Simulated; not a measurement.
# Ir: a surface, (100), 5 layers

What do the surfaces of Ir (100), 5 layers cost, and how tightly do they hold an electron? The runs shown use LAPW. Companion runs by PAW are cited. Its runs: bulk in the slab's orientation (LAPW); the reference run (LAPW); atoms relaxed (LAPW); no images along the normal (LAPW); no relativity (LAPW).

Method: DFT LDA, with the methods named in each step.

1 further run of the same task is left out (set aside as unsound or not needed).

**What is known from experiment.**

Iridium (fcc metal, Fm-3m): electronic spectra and dielectric response

Iridium is a face-centred cubic metal held together largely by a broad, partly filled 5d band that crosses the Fermi level, so its low-energy optical response joins free-carrier and interband parts. Reflectivity of a sputtered polycrystalline film on oxidised silicon at room temperature, analysed by Kramers–Kronig transformation and Drude–Lorentz fitting, gives a bound-charge dielectric constant at zero frequency of 48 ± 10 [3]. This excludes the Drude term and corresponds to the interband part of a calculated response. Because the crystal is cubic, the film gives the same optical information as a single crystal [3]. The interband absorption peaks include those at 1.0, 1.9, 3.1 and 4.2 eV; they are assigned to transitions from occupied to empty 5d bands with the help of a calculated density of states [3].

Valence-band photoemission on iridium powder places the d-band centre at −3.99 eV relative to the Fermi level [4]. The spectrum samples occupied states only, so a centre taken over the whole d band would lie higher.

The empty 5d states appear at the L₃ edge. The fitted white-line maximum of a powder at room temperature is at 11218.1 ± 0.1 eV [1], while the first derivative for a metal foil gives a threshold of 11215.8 eV [2]. The two mark different points of the edge and need not coincide.

For the metallic component of the 4f₇/₂ and 4f₅/₂ core levels, photoemission gives about 61.0 and 64.0 eV in an anodised Ir(Ni) film on glassy carbon [5], and 60.8 and 63.8 eV in a partly oxidised film grown by atomic layer deposition on NiO/Ni/ZrO₂/n-Si [6]. The spin-orbit splitting is 3.0 eV in both.

Sources

[1] "Spin-Orbit Coupling in Iridium-Based 5d Compounds Probed by X-ray Absorption Spectroscopy" (2012, arXiv:1205.6540)
[2] "Iridium Single Atoms to Nanoparticles: Nurturing the Local Synergy with Cobalt‐Oxide Supported Palladium Nanoparticles for Oxygen Reduction Reaction" (2024, doi:10.1002/advs.202404076)
[3] "Dielectric constants of Ir, Ru, Pt, and IrO2: Contributions from bound charges" (2006, arXiv:cond-mat/0607027)
[4] "Sub-10-nm-sized Au@AuxIr1−x metal-core/alloy-shell nanoparticles as highly durable catalysts for acidic water splitting" (2024, doi:10.1093/nsr/nwae056)
[5] "Oxygen Evolution Reaction at IrO2/Ir(Ni) Film Electrodes Prepared by Galvanic Replacement and Anodization: Effect of Precursor Ni Film Thickness" (2019, doi:10.3390/molecules24112095)
[6] "Atomically dispersed iridium catalysts on silicon photoanode for efficient photoelectrochemical water splitting" (2023, doi:10.1038/s41467-023-36335-0)

This is context; the session makes no direct comparison.

## (1) The system as given

It takes space group Fm-3m (No. 225, cubic). Conventional cell: a = 3.812 Å, b = 3.812 Å, c = 3.812 Å, α = 90.00°, β = 90.00°, γ = 90.00°. Ir (site symmetry m-3m) is surrounded by 12 Ir at 2.70 Å.

Coordinates:

```cif
data_structure
_symmetry_space_group_name_H-M 'P 1'
_symmetry_Int_Tables_number 1
_cell_length_a 2.6951
_cell_length_b 2.6951
_cell_length_c 3.8115
_cell_angle_alpha 90.000
_cell_angle_beta 90.000
_cell_angle_gamma 90.000
_cell_volume 27.69
loop_
_atom_site_label
_atom_site_type_symbol
_atom_site_fract_x
_atom_site_fract_y
_atom_site_fract_z
_atom_site_occupancy
Ir1 Ir 0.00000 0.00000 0.00000 1
Ir2 Ir 0.50000 0.50000 0.50000 1
```

Atoms are numbered in the order of the input: Ir1, Ir2.

## (2) Bulk in the slab's orientation, LAPW

Contents of input.yaml:

```yaml
crystal:
  lattice:
    - [1.9057571797, 1.9057571797, 0.0]
    - [-1.9057571797, 1.9057571797, 0.0]
    - [0.0, 0.0, 3.8115143595]
  atoms:
    - { symbol: Ir, position: [0.0, 0.0, 0.0] }
    - { symbol: Ir, position: [0.5, 0.5, 0.5] }
kpoints:
  mp_grid: { grid: [12, 12, 9] }
scf:
  occupations: { method: fermi_dirac, width: 0.05 }
hamiltonian:
  xc: lda
  pseudopotentials: { kind: all_electron, lapw: { basis_error: 0.001 } }
output:
  forces: true
  stress: true
  eigenvalues: true
```

Launch:

```
$ dft run input.yaml --threads 2 --pin off --max-ram 4096MiB --backend cpu --events-out ev --progress --plain --runs-dir out
```

Output, shortened:

```text
LAPW: plane waves up to 8.693 Å⁻¹, error target 1.0e-3 eV per atom; small_component_spin mean_spin; Ir in spheres of 1.348 Å, 41 of its electrons in bands, Dirac shells []
[...]
Pseudopotentials: kind: all_electron
Pseudopotential: Ir, LAPW, valence charge 41, Koelling and Harmon's equation, gaussian nucleus
Functional definition: SPW92
[...]
Crystal: 2 atoms, lattice volume = 27.686 Å³
Basis set: ecut = 287.88080273599576 eV, 319 PW (Γ), exchange–correlation at level 2
Bands: 50, of which v1, the nominal top of the filled ones, is band 41 counted from 1 (40 counted from 0)
Symmetry: 32 space group operations
Space group: Fm-3m (ITA 225), of the structure as read, at distance tolerance 3.0e-5 Å
k-points: 140 of 1296
[...]
SCF iter   1: F=—  HF=-969508.689120 eV  |F-HF|=—  |Δ(HF+E_count)|=         —  Δρ=1.74e-2  dr2=3.14e-2  ethr=3.80e-5  ⟨swp⟩=3.2  Hψ=45473  notcnv=0
[...]
the basis was enlarged: its passes take 391.8 KiB over the memory plan, 2 of 2 planned eigensolver slots
[...]
SCF iter   8: F=-969508.511967 eV  HF=-969508.511968 eV  |F-HF|=4.07e-9  |Δ(HF+E_count)|=   7.95e-8  Δρ=9.47e-6  dr2=2.00e-8  ethr=6.45e-10  ⟨swp⟩=2.0  Hψ=20288  notcnv=0
[...]
SCF converged after 8 iterations
Free energy (F): -969508.511967 eV
[...]
E sigma→0 (E₀):  -969508.506544 eV
Entropy (-TS):   -0.010846 eV (-5.423 meV/atom)
Fermi energy:    32.482269 eV
[...]
--- Forces (eV/Å), atoms counted from 1 ---
  atom   1  Ir     0.00000000    -0.00000000     0.00000000
  atom   2  Ir     0.00000000     0.00000000    -0.00000000
[...]
--- Stress (GPa, compression-positive) ---
       -0.454389       0.000000       0.000000
        0.000000      -0.454389       0.000000
        0.000000       0.000000      -0.067869
  P = ⅓ Tr σ = -0.3255 GPa (-3.255 kbar)
--- Band table (eV; the first three rows and the last of 140) ---
[...]
```

It took 36 s on 2 threads of Intel Xeon Platinum 8375C at 2.90GHz (Ice Lake), shared host; peak memory 0.69 GiB.

Read from it: pressure -0.33 GPa; no gap.

## (3) The slab as cut

The slab cell holds 5 atoms: a = 2.695 Å, b = 2.695 Å, c = 23.623 Å, α = 90.00°, β = 90.00°, γ = 90.00°.

## (4) Slab as cut, LAPW

Contents of input.yaml:

```yaml
crystal:
  lattice:
    - [2.6951476502, 0.0, 0.0]
    - [0.0, 2.6951476502, 0.0]
    - [0.0, 0.0, 23.623]
  atoms:
    - { symbol: Ir, position: [0.0, 0.0, 0.3386524] }
    - { symbol: Ir, position: [0.5, 0.5, 0.4193261997] }
    - { symbol: Ir, position: [0.0, 0.0, 0.5] }
    - { symbol: Ir, position: [0.5, 0.5, 0.5806738003] }
    - { symbol: Ir, position: [0.0, 0.0, 0.6613476] }
kpoints:
  mp_grid: { grid: [12, 12, 1] }
scf:
  occupations: { method: fermi_dirac, width: 0.05 }
hamiltonian:
  xc: lda
  pseudopotentials: { kind: all_electron, lapw: { basis_error: 0.001 } }
output:
  forces: true
  stress: true
  eigenvalues: true
  populations: true
  dos: { projected: true, de: 0.2, e_range: [-14, 8] }
efield:
  axis: 3
  amplitude: 0
  dipole_correction: true
```

Launch:

```
$ dft run input.yaml --threads 2 --pin off --max-ram 4096MiB --backend cpu --events-out ev --progress --plain --runs-dir out
```

Output, shortened:

```text
Ir: projections on atomic orbitals take those of the free atom 1s2 2s2 2p6 3s2 3p6 3d10 4s2 4p6 4d10 4f14 5s2 5p6 5d7 6s2, of charge +0.00 (hamiltonian.pseudopotentials.projection_atoms)
LAPW: plane waves up to 8.693 Å⁻¹, error target 1.0e-3 eV per atom; small_component_spin mean_spin; Ir in spheres of 1.348 Å, 41 of its electrons in bands, Dirac shells []
[...]
Pseudopotentials: kind: all_electron
Pseudopotential: Ir, LAPW, valence charge 41, Koelling and Harmon's equation, gaussian nucleus
Functional definition: SPW92
[...]
Crystal: 5 atoms, lattice volume = 171.593 Å³
Basis set: ecut = 287.8808044620846 eV, 1949 PW (Γ), exchange–correlation at level 2
Bands: 123, of which v1, the nominal top of the filled ones, is band 103 counted from 1 (102 counted from 0)
Symmetry: 8 space group operations
k-points: 28 of 144
[...]
Work function:   Φ+ = 5.8948 eV   Φ− = 5.8948 eV
Levels:          The Fermi level and band energies are counted from a zero that moves with the ramp; work functions are not
[...]
--- Forces (eV/Å), atoms counted from 1 ---
  atom   1  Ir    -0.00000000     0.00000000     1.22216581
  atom   2  Ir     0.00000000     0.00000000    -1.23364977
  atom   3  Ir    -0.00000000     0.00000000     0.00000039
  atom   4  Ir    -0.00000000     0.00000000     1.23365034
  atom   5  Ir     0.00000000     0.00000000    -1.22216688
[...]
--- Stress (GPa, compression-positive) ---
       -5.661157       0.000000      -0.000000
        0.000000      -5.661157       0.000000
       -0.000000       0.000000      -4.305843
  P = ⅓ Tr σ = -5.2094 GPa (-52.094 kbar)
--- Band table (eV; the first three rows and the last of 28) ---
[...]
--- Löwdin populations: 5 sites ---
  site symbol       q [e]
     0     Ir     76.8836
     1     Ir     76.7717
     2     Ir     76.8053
     3     Ir     76.7717
     4     Ir     76.8836
  spilling = 0.002296 (of n_electrons = 385.000000)
```

Wall time 2.7 min (2 threads of Intel Xeon Platinum 8375C at 2.90GHz (Ice Lake), shared host); peak memory 1.2 GiB.

Result: no gap; largest force 1.234 eV/Å; work function 5.89 eV.

## (5) Atoms relaxed, LAPW

Contents of input.yaml:

```yaml
crystal:
  lattice:
    - [2.6951476502, 0.0, 0.0]
    - [0.0, 2.6951476502, 0.0]
    - [0.0, 0.0, 23.623]
  atoms:
    - { symbol: Ir, position: [0.0, 0.0, 0.3425265203] }
    - { symbol: Ir, position: [0.5, 0.5, 0.4185112485] }
    - { symbol: Ir, position: [0.0, 0.0, 0.5000000001] }
    - { symbol: Ir, position: [0.5, 0.5, 0.5814887515] }
    - { symbol: Ir, position: [0.0, 0.0, 0.6574734796] }
kpoints:
  mp_grid: { grid: [12, 12, 1] }
scf:
  occupations: { method: fermi_dirac, width: 0.05 }
hamiltonian:
  xc: lda
  pseudopotentials: { kind: all_electron, lapw: { basis_error: 0.001 } }
output:
  forces: true
  stress: true
  eigenvalues: true
relax:
  f_tol: 0.01
  max_steps: 12
efield:
  axis: 3
  amplitude: 0
  dipole_correction: true
```

Launch:

```
$ dft run input.yaml --threads 2 --pin off --max-ram 4096MiB --backend cpu --events-out ev --progress --plain --runs-dir out
```

Output, shortened:

```text
[...]
LAPW: plane waves up to 9.356 Å⁻¹, error target 1.0e-3 eV per atom; small_component_spin mean_spin; Ir in spheres of 1.270 Å, 47 of its electrons in bands, Dirac shells []
[...]
Pseudopotentials: kind: all_electron
Pseudopotential: Ir, LAPW, valence charge 47, Koelling and Harmon's equation, gaussian nucleus
Functional definition: SPW92
[...]
Crystal: 5 atoms, lattice volume = 171.593 Å³
Basis set: ecut = 333.4927677577927 eV, 2319 PW (Γ), exchange–correlation at level 2
Bands: 141, of which v1, the nominal top of the filled ones, is band 118 counted from 1 (117 counted from 0)
Symmetry: 8 space group operations
k-points: 28 of 144
[...]
SCF iter   1: F=—  HF=-2423768.778112 eV  |F-HF|=—  |Δ(HF+E_count)|=         —  Δρ=2.06e-2  dr2=1.37e0  ethr=5.85e-4  p=-0.000 e·Å  D=-2.49e-13 V/Å  ΔV_dip=0.00 eV  dr2_dipole=9.35e-14  V_vac-E_F(+/−)=6.81/6.81 eV  ⟨swp⟩=2.7  Hψ=24185  notcnv=0
[...]
SCF converged after 2 iterations
Free energy (F): -2423768.109932 eV
[...]
E sigma→0 (E₀):  -2423768.090166 eV
Entropy (-TS):   -0.039532 eV (-7.906 meV/atom)
Fermi energy:    9.556666 eV
Dipole field:    D = 0.000000 V/Å  (p = 0.000000 e·Å, saw-weighted, corrected)
Work function:   Φ+ = 5.9052 eV   Φ− = 5.9052 eV
Levels:          The Fermi level and band energies are counted from a zero that moves with the ramp; work functions are not
[...]
--- Forces (eV/Å), atoms counted from 1 ---
  atom   1  Ir     0.00000000     0.00000000    -0.00288859
  atom   2  Ir     0.00000000     0.00000000     0.00160858
  atom   3  Ir     0.00000000     0.00000000    -0.00000027
  atom   4  Ir    -0.00000000     0.00000000    -0.00160858
  atom   5  Ir     0.00000000     0.00000000     0.00288884
[...]
--- Stress (GPa, compression-positive) ---
       -3.208086       0.000000       0.000000
        0.000000      -3.208086       0.000000
        0.000000       0.000000       0.016743
  P = ⅓ Tr σ = -2.1331 GPa (-21.331 kbar)
--- Band table (eV; the first three rows and the last of 28) ---
```

## (6) The log goes on: atoms relaxed, LAPW

Output, continued, shortened:

```text
[...]
--- Relaxed structure (2 steps of the walk, 2 accepted, 0 SCFs on fresh bases) ---
  F+E_penalty+E_count = -2423768.10993154 eV   max|allowed force component| = 2.889e-3 eV/Å
  atoms:
    - { symbol: Ir, position: [0.0, 0.0, 0.34252652029999997] }
    - { symbol: Ir, position: [0.5, 0.5, 0.41851124849999993] }
    - { symbol: Ir, position: [0.0, 0.0, 0.5000000000999999] }
    - { symbol: Ir, position: [0.5, 0.5, 0.5814887514999999] }
    - { symbol: Ir, position: [0.0, 0.0, 0.6574734795999999] }
```

It took 4.2 min on 2 threads of Intel Xeon Platinum 8375C at 2.90GHz (Ice Lake), shared host; peak memory 1.5 GiB.

Relaxation path:

```tsv
step	energy from step 1 (eV/cell)	largest force component (eV/Å)
1	0.0000	0.0029
2	0.0000	0.0029
```

Step 1 is the start. Step 2 solves the same geometry again.

Result: no gap; work function 5.91 eV.

## (7) No images along the normal, LAPW

input.yaml: that of step 5 with these lines changed.

```diff
@@ -11,2 +11,3 @@
     - { symbol: Ir, position: [0.0, 0.0, 0.6574734796] }
+  periodic: [true, true, false]
 kpoints:
@@ -22,8 +23 @@
   eigenvalues: true
-relax:
-  f_tol: 0.01
-  max_steps: 12
-efield:
-  axis: 3
-  amplitude: 0
-  dipole_correction: true
```

Launch:

```
$ dft run input.yaml --threads 2 --pin off --max-ram 4096MiB --backend cpu --events-out ev --progress --plain --runs-dir out
```

Output, shortened:

```text
Warning: crystal.periodic: the lattice vector that does not repeat stood 0.000° off the slab's normal, 23.623 Å along it as the deck builds it. The run solves the slab on a vector along the normal, 38.680 Å long, with every atom where it was (on the deck's vector they left 16.18 Å outside [...]
LAPW: plane waves up to 9.008 Å⁻¹, error target 1.0e-3 eV per atom; small_component_spin mean_spin; Ir in spheres of 1.309 Å, 41 of its electrons in bands, Dirac shells []
[...]
Pseudopotentials: kind: all_electron
Pseudopotential: Ir, LAPW, valence charge 41, Koelling and Harmon's equation, gaussian nucleus
Functional definition: SPW92
[...]
Crystal: 5 atoms, lattice volume = 280.964 Å³
Basis set: ecut = 309.17443571429703 eV, 3451 PW (Γ), exchange–correlation at level 2
Bands: 123, of which v1, the nominal top of the filled ones, is band 103 counted from 1 (102 counted from 0)
Symmetry: 16 space group operations
Space group: P4/mmm (ITA 123), of the structure as read, at distance tolerance 6.5e-5 Å
k-points: 28 of 144
[...]
the basis was enlarged: its passes take 1.3 MiB over the memory plan, 2 of 2 planned eigensolver slots
[...]
SCF iter   9: F=-2423768.110069 eV  HF=-2423768.110069 eV  |F-HF|=5.96e-8  |Δ(HF+E_count)|=   1.08e-7  Δρ=2.18e-6  dr2=6.43e-8  ethr=1.16e-10  ⟨swp⟩=3.0  Hψ=10651  notcnv=0
[...]
SCF converged after 9 iterations
Free energy (F): -2423768.110069 eV
[...]
E sigma→0 (E₀):  -2423768.090303 eV
Entropy (-TS):   -0.039532 eV (-7.906 meV/atom)
Fermi energy:    -5.905203 eV
[...]
--- Forces (eV/Å), atoms counted from 1 ---
  atom   1  Ir     0.00000000     0.00000000    -0.00270784
  atom   2  Ir     0.00000000     0.00000000     0.00166185
  atom   3  Ir    -0.00000000     0.00000000     0.00000000
  atom   4  Ir     0.00000000     0.00000000    -0.00166185
  atom   5  Ir     0.00000000     0.00000000     0.00270784
[...]
--- 2D stress c σ (N/m, compression-positive) ---
       -7.581556       0.000000       0.000000
        0.000000      -7.581556       0.000000
        0.000000       0.000000       0.000000
  P = ½ c Tr σ = -7.5816 N/m
--- Band table (eV; the first three rows and the last of 28) ---
[...]
  the weakly bound empty levels are not read free of the cell's end (augmented_plane_waves)
```

It took 2.3 min on 2 threads of Intel Xeon Platinum 8375C at 2.90GHz (Ice Lake), shared host; peak memory 1.5 GiB.

This run gives: no gap.

## (8) No relativity, LAPW

input.yaml: that of step 7 with these lines changed.

```diff
@@ -11,3 +11,2 @@
     - { symbol: Ir, position: [0.0, 0.0, 0.6574734796] }
-  periodic: [true, true, false]
 kpoints:
@@ -18,3 +17,6 @@
   xc: lda
-  pseudopotentials: { kind: all_electron, lapw: { basis_error: 0.001 } }
+  pseudopotentials:
+    kind: all_electron
+    lapw: { basis_error: 0.001 }
+    relativity: none
 output:
@@ -23 +25,5 @@
   eigenvalues: true
+efield:
+  axis: 3
+  amplitude: 0
+  dipole_correction: true
```

Launch:

```
$ dft run input.yaml --threads 2 --pin off --max-ram 4096MiB --backend cpu --events-out ev --progress --plain --runs-dir out
```

Output, shortened:

```text
LAPW: plane waves up to 8.974 Å⁻¹, error target 1.0e-3 eV per atom; Ir in spheres of 1.309 Å, 47 of its electrons in bands, Dirac shells []
[...]
Pseudopotentials: kind: all_electron
Pseudopotential: Ir, LAPW, valence charge 47, Schrödinger's equation, point nucleus
Functional definition: SPW92
[...]
Crystal: 5 atoms, lattice volume = 171.593 Å³
Basis set: ecut = 306.85075794851167 eV, 2095 PW (Γ), exchange–correlation at level 2
Bands: 141, of which v1, the nominal top of the filled ones, is band 118 counted from 1 (117 counted from 0)
Symmetry: 8 space group operations
k-points: 28 of 144
[...]
SCF iter   1: F=—  HF=-2286036.834770 eV  |F-HF|=—  |Δ(HF+E_count)|=         —  Δρ=2.19e-2  dr2=1.23e1  ethr=5.25e-3  p=0.000 e·Å  D=1.18e-13 V/Å  ΔV_dip=-0.00 eV  dr2_dipole=7.46e-14  V_vac-E_F(+/−)=9.44/9.44 eV  ⟨swp⟩=2.0  Hψ=23840  notcnv=0
[...]
SCF converged after 9 iterations
Free energy (F): -2286035.142434 eV
[...]
E sigma→0 (E₀):  -2286035.120280 eV
Entropy (-TS):   -0.044308 eV (-8.862 meV/atom)
Fermi energy:    9.886946 eV
Dipole field:    D = 0.000000 V/Å  (p = 0.000000 e·Å, saw-weighted, corrected)
Work function:   Φ+ = 5.4211 eV   Φ− = 5.4211 eV
Levels:          The Fermi level and band energies are counted from a zero that moves with the ramp; work functions are not
[...]
--- Forces (eV/Å), atoms counted from 1 ---
  atom   1  Ir     0.00000000     0.00000000    -2.30908079
  atom   2  Ir    -0.00000000     0.00000000     0.75298856
  atom   3  Ir     0.00000000     0.00000000    -0.00000015
  atom   4  Ir     0.00000000     0.00000000    -0.75298863
  atom   5  Ir     0.00000000     0.00000000     2.30908117
[...]
--- Stress (GPa, compression-positive) ---
       12.029620       0.000000       0.000000
        0.000000      12.029620       0.000000
        0.000000       0.000000      13.335920
  P = ⅓ Tr σ = 12.4651 GPa (124.651 kbar)
--- Band table (eV; the first three rows and the last of 28) ---
[...]
```

Run time: 3 min. Hardware: 2 threads of Intel Xeon Platinum 8375C at 2.90GHz (Ice Lake), shared host; peak memory 1.3 GiB.

Result: no gap; largest force 2.309 eV/Å; work function 5.42 eV.

## (9) All runs together

Rows by PAW come from runs of the same series that aren't printed here.

| run | surface energy (J/m²) | work function (eV; upper / lower face where they differ) | gap (eV) | largest force (eV/Å) | time |
| --- | --- | --- | --- | --- | --- |
| Slab as cut, LAPW | 3.656 | 5.89 | none | 1.234 | 2.7 min |
| Atoms relaxed, LAPW | 3.496 | 5.91 | none | 0.003 | 4.2 min |
| No images along the normal, LAPW | 3.496 | – | none | 0.003 | 2.3 min |
| No relativity, LAPW | – | 5.42 | none | 2.309 | 3 min |
| Slab as cut, PAW | 3.655 | 5.89 | none | 1.235 | 13 s |
| Atoms relaxed, PAW | 3.494 | 5.90 | none | 0.001 | 71 s |
| No images along the normal, PAW | 3.494 | – | none | 0.001 | 31 s |
| Core holes in 4f of Ir, PAW | – | – | none | 0.001 | 45 s |

Surface energy: (F of the slab less that of as many bulk atoms) over twice the area, the bulk computed in the slab's orientation.

Core-hole binding energies as the program printed them (eV):

```tsv
atom	atoms alike	shell	binding	shift
Ir1	2	4f	61.18	0.00
Ir2	2	4f	62.06	0.89
Ir3	1	4f	61.86	0.68
```

## (10) Results

```
                                      quantity                               value
                surface energy (LAPW, relaxed)                           3.50 J/m²
                 work function (LAPW, relaxed)                             5.91 eV
                    outer layer spacing (LAPW)                       1.91 → 1.79 Å
                 surface energy (PAW, relaxed)                           3.49 J/m²
                  work function (PAW, relaxed)                             5.90 eV
                     outer layer spacing (PAW)                       1.91 → 1.79 Å
core-level shifts among the layers (PAW holes)  Ir1 +0.00, Ir2 +0.89, Ir3 +0.68 eV
```

In words: By LAPW the surface costs 3.66 J/m² as cut and 3.50 J/m² relaxed. The outermost spacing changes by -5.8 % (LAPW). No relativity moves the work function by -0.48 eV (LAPW). The outermost spacing changes by -5.8 % (PAW). Thickness wasn't converged, and no reconstruction was sought. Spin-orbit coupling is left out, though the cell holds Ir; in elements this heavy it can shift bands and gaps by tenths of an eV.
